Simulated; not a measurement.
**ZnPt: from pressures at one cell to lattice constants**

```yaml
crystal:
  lattice:
    - [2.86400, 0.00000, 0.00000]
    - [0.00000, 2.86400, 0.00000]
    - [0.00000, 0.00000, 3.51000]
  atoms:
    - { symbol: Zn, position: [0.50000, 0.50000, 0.50000] }
    - { symbol: Pt, position: [0.00000, 0.00000, 0.00000] }
```

The cell is COD entry 1522602, as deposited and not checked against the literature; nothing was relaxed.

Spin–orbit coupling is left out, though it moves levels of the heavy atoms by tenths of an eV or more.

All-electron LAPW, scalar-relativistic.

Sampling and basis: a Γ-centred 11×11×9 k mesh, Fermi–Dirac smearing of 0.05 eV, basis error target 0.25 meV/atom, no spin polarisation.

With PBE, a Birch–Murnaghan fit over five volumes gives V0 = 14.60 Å³/atom, B0 = 174.1 GPa and B0′ = 5.21. At the listed cell (14.40 Å³/atom) the functionals give these pressures:

| functional | P (GPa) |
| --- | --- |
| PBE | 2.50 |
| LDA | -10.98 |
| PBEsol | -5.85 |
| r²SCAN | -3.24 |

(1) Taking the stiffness at this cell, B = B0 + B0′P = 187.1 GPa, to hold for all functionals, estimate each one's zero-pressure volume for this shape.

(2) A second LDA run at V/V(cell) = 0.96 gives -3.57 GPa. Use both LDA points to improve its estimate.

(3) A second r²SCAN run at V/V(cell) = 1.04 gives -9.57 GPa. Use both r²SCAN points to improve its estimate.

## Answers

(1) Murnaghan's form from the cell, V0 = V (1 − B0′P/B)^(−1/B0′), gives LDA 13.68, PBEsol 13.98, r²SCAN 14.16 Å³/atom, against 14.60 for PBE; in length, LDA -2.1 %, PBEsol -1.4 %, r²SCAN -1.0 % from PBE. Each functional's own stiffness differs, by 20 to 30 % at times, and the shifts of volume are uncertain by as much.

(2) The mean modulus over that step is −ΔP/Δln V = 182 GPa. A Murnaghan curve with the same B0′ through both points has B0 = 220 GPa and V0 = 13.59 Å³/atom, which replaces the first estimate of 13.68.

(3) The mean modulus over that step is −ΔP/Δln V = 161 GPa. A Murnaghan curve with the same B0′ through both points has B0 = 195 GPa and V0 = 14.15 Å³/atom, which confirms the first estimate of 14.16.

Cost: 10 timed runs behind this (inputs of 2 atoms) took 42 to 84 s of wall time each (median 50 s), on one thread of Arm Neoverse V1 (where recorded). Launch command: `dft run input.yaml --threads 1 --pin off --max-ram 2048MiB --backend cpu --events-out ev --progress --plain --runs-dir out`. Some hosts were shared, and the program was a development build.
